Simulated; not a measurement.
# How CdTe relaxes around defects on Cd sites

Host: CdTe (zinc blende type, F-43m), a cell from the COD. Each run holds one defect in a supercell and relaxes the ions at the host's lattice; DFT with the program (plane waves and PAW, scalar-relativistic, PBE). Charged cells have a uniform background.

```
   defect  cell charge  atoms in the cell  neighbours in the host (Å)  after relaxing (Å)  change (%)  gap on the mesh (eV)
Na for Cd           -1                 54                4 Te at 2.72                   ?           ?                     ?
Mg for Cd            0                 54                4 Te at 2.72                2.66        -2.0                   1.1
Zn for Cd            0                 54                4 Te at 2.72                2.57        -5.5                   1.0
Ga for Cd           +1                 54                4 Te at 2.72                2.59        -4.6                   0.8
In for Cd           +1                 54                4 Te at 2.72                2.74        +0.7                   0.9
```

**Question.** Estimate the withheld values for Na for Cd (-1).

**Answer.** after relaxing (Å): 2.73; change (%): +0.3; gap on the mesh (eV): 1.1. The neighbours move outwards for In for Cd (+1). They move inwards for Mg for Cd, Zn for Cd and Ga for Cd (+1). The widest shell is that of In for Cd (+1) (+0.7 %), the tightest that of Zn for Cd (-5.5 %). Over the substituted atoms the rank correlation of the mean distance with the covalent radius of the new atom is 0.87; the charge of the cells differs too.

A straight line through the other 4 rows, mean distance = 1.819 + 0.625 × covalent radius (rms miss 0.03 Å), gives 2.86 Å for covalent radius = 1.66, outside the range of the rows; the run gives 2.73 Å, 0.13 Å below it.

The perfect cells hold 54 atoms, so the defects feel their images. The calculated pressure of the neutral cells reaches 8 GPa. The atoms started on their sites, so minima off the site may be missed. Runs in which the defect rebuilt its surroundings (a neighbour moved by more than 0.75 Å, or the shell split) are left out, so the table shows the tamer cases.

Cost: 5 timed runs behind this (inputs of 54 atoms) took 89 s to 4.2 min of wall time each (median 2.5 min), on 4 threads of various AMD EPYC and Intel Xeon processors. Launch command: `dft run input.yaml --threads 4 --pin off --max-ram 8192MiB --backend cpu --events-out ev --progress --plain --runs-dir out`. The machines were shared, and the program was a development build.
